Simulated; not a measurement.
C2H4 on a (100) slab of HfN (Fm-3m (No. 225)), 3 planes, outer planes HfN (top) and HfN (bottom), 1 a cell of 40.8 Å², relaxed and still whole (its atoms last):

```yaml
crystal:
  lattice:
    - [6.38781, 0.00000, 0.00000]
    - [0.00000, 6.38781, 0.00000]
    - [0.00000, 0.00000, 24.62727]
  atoms:
    - { symbol: Hf, position: [0.25000, 0.25000, 0.32484] }
    - { symbol: Hf, position: [0.25000, 0.75000, 0.32484] }
    - { symbol: Hf, position: [0.75000, 0.25000, 0.32484] }
    - { symbol: Hf, position: [0.75000, 0.75000, 0.32484] }
    - { symbol: N, position: [0.50000, 0.50000, 0.32484] }
    - { symbol: N, position: [0.50000, 0.00000, 0.32484] }
    - { symbol: N, position: [0.00000, 0.50000, 0.32484] }
    - { symbol: N, position: [0.00000, 0.00000, 0.32484] }
    - { symbol: Hf, position: [0.49841, 0.50134, 0.41590] }
    - { symbol: Hf, position: [0.49842, 0.99874, 0.41591] }
    - { symbol: Hf, position: [0.00169, 0.50132, 0.41591] }
    - { symbol: Hf, position: [0.00167, 0.99878, 0.41591] }
    - { symbol: N, position: [0.75008, 0.75004, 0.41348] }
    - { symbol: N, position: [0.75004, 0.25002, 0.41359] }
    - { symbol: N, position: [0.25002, 0.75004, 0.41279] }
    - { symbol: N, position: [0.25006, 0.25003, 0.41354] }
    - { symbol: Hf, position: [0.75020, 0.74997, 0.50204] }
    - { symbol: Hf, position: [0.75019, 0.24989, 0.50226] }
    - { symbol: Hf, position: [0.25015, 0.74974, 0.50594] }
    - { symbol: Hf, position: [0.25018, 0.24981, 0.50179] }
    - { symbol: N, position: [0.99822, 0.00089, 0.51016] }
    - { symbol: N, position: [0.99802, 0.49877, 0.51018] }
    - { symbol: N, position: [0.50220, 0.00090, 0.51016] }
    - { symbol: N, position: [0.50233, 0.49884, 0.51020] }
    - { symbol: C, position: [0.24880, 0.64456, 0.61530] }
    - { symbol: C, position: [0.25029, 0.85702, 0.61528] }
    - { symbol: H, position: [0.39404, 0.55496, 0.61685] }
    - { symbol: H, position: [0.10262, 0.55666, 0.61701] }
    - { symbol: H, position: [0.10509, 0.94649, 0.61702] }
    - { symbol: H, position: [0.39663, 0.94470, 0.61683] }
```

These are results of DFT PBE+D3(BJ), scalar-relativistic, plane waves, PAW, not measurements. Cutoff 420 eV; k points 3×3×1 on the computed 30-atom cell (Γ-centred); Gaussian smearing, width 0.10 eV; no spin polarisation. A dipole correction removes the field between periodic images along c.

It binds with 0.67 eV a molecule against the clean slab and the free molecule (no zero-point or thermal terms); its shortest contact is H–N 2.74 Å. Take first-order desorption with no barrier to adsorption, no reaction on the face and an assumed prefactor of 10^13 s⁻¹.

Question: How long does a molecule stay at 573 K?

Answer: τ = ν⁻¹·exp(E/k_BT) with k_BT = 0.0494 eV: E/k_BT = 13.6, so τ ≈ 8×10^-8 s. At about one hit a site a second (10⁻⁶ mbar) the coverage is near τ × 1 s⁻¹, so a layer needs roughly 1×10^1 mbar.

Question: Where does its peak lie in a desorption experiment heated at 2 K/s?

Answer: The peak obeys E/(k_B·T_p²) = (ν/β)·exp(−E/k_BT_p). Solving gives T_p ≈ 248 K (E/k_BT_p = 31.3). An error of 0.1 eV in E moves it by about 37 K, and larger molecules have larger prefactors, which lowers it.

Question: Is this physisorption or chemisorption?

Answer: The tightest contact, C–Hf 2.78 Å, is 1.11 times the sum of covalent radii, and deformation and lateral interaction add up to +0.10 eV. This is chemisorption.

The molecule may also break up before it leaves, which wasn't tried.

Wall times, where recorded: PBE+D3(BJ) cell relaxation (2 atoms), 4.2 s; PBE+D3(BJ) single point (3 runs, 6 to 30 atoms), 2.2 to 24 s each; PBE+D3(BJ) relaxation (4 runs, 6 to 30 atoms), 10 s to 18 min each. They ran on 4 threads of various Arm Neoverse and Intel Xeon processors. Launch command of the longest: `dft run input.yaml --threads 4 --pin off --max-ram 10240MiB --backend cpu --events-out ev --progress --plain --runs-dir out`. This isn't a like-for-like benchmark. The hosts were shared with other jobs. The program was a development build.
